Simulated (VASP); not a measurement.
# Li₂Se: restarted molecular dynamics, 2 variants

Li₂Se, Fm-3m (no. 225), 12 atoms in the cell. PBE, molecular dynamics; PAW potentials Se, Li (PBE set).

| Restart from | Temperature at the end (K) | The same without a restart (K) | Potential energy at the end (eV/atom) | The same without a restart (eV/atom) | Electronic steps in the first step after the restart | Time (s) |
|---|---|---|---|---|---|---|
| CONTCAR with velocities, WAVECAR read | 720.0 | 720.0 | -3.59387 | -3.59387 | 4 | 128 |
| CONTCAR with velocities, no WAVECAR | 720.0 | 720.0 | -3.59387 | -3.59387 | 15 | 121 |

Limits: 60 fs of 12 atoms are too short for converged averages.

## Input of the first row

INCAR.step1:
```
ALGO = Normal ; ANDERSEN_PROB = 0.0
EDIFF = 1E-6 ; ENCUT = 210
GGA = PE ; IBRION = 0
ISIF = 2 ; ISMEAR = 0
ISYM = 0 ; KPAR = 2
LASPH = T ; LCHARG = F
LREAL = Auto ; LWAVE = T
MDALGO = 1 ; NELM = 60
NELMIN = 4 ; NSW = 30
POTIM = 1.0 ; PREC = Normal
RANDOM_SEED = 64565 0 0 ; SIGMA = 0.05
TEBEG = 1600
```

INCAR.step2, as INCAR.step1 but for:
```
- LWAVE = T
+ LWAVE = F
```

KPOINTS:
```
k-points
0
Monkhorst-Pack
  2 2 2
```

POSCAR.step1:
```
Li2Se
1.0
    6.0050000000      0.0000000000      0.0000000000
    0.0000000000      6.0050000000      0.0000000000
    0.0000000000      0.0000000000      6.0050000000
Se Li
4 8
Direct
    0.0000000000      0.0000000000      0.0000000000
    0.0000000000      0.5000000000      0.5000000000
    0.5000000000      0.0000000000      0.5000000000
    0.5000000000      0.5000000000      0.0000000000
    0.2500000000      0.2500000000      0.7500000000
    0.2500000000      0.7500000000      0.7500000000
    0.2500000000      0.7500000000      0.2500000000
    0.2500000000      0.2500000000      0.2500000000
    0.7500000000      0.2500000000      0.2500000000
    0.7500000000      0.7500000000      0.2500000000
    0.7500000000      0.7500000000      0.7500000000
    0.7500000000      0.2500000000      0.7500000000
```

Commands (each step's output is kept before the next begins):
```
cat potpaw_PBE.64/Se/POTCAR potpaw_PBE.64/Li/POTCAR > POTCAR
cp INCAR.step1 INCAR
cp POSCAR.step1 POSCAR
mpirun -np 2 vasp_std > vasp.out
cp CONTCAR POSCAR
cp INCAR.step2 INCAR
mpirun -np 2 vasp_std > vasp.out
```

Changes of the last row against the first:
```
(step 1)
- LWAVE = True
+ LWAVE = False
```

VASP 6.6.1 took 128 s on 2 cores (Intel Xeon Platinum 8375C @ 2.90GHz (Ice Lake)), a shared host.
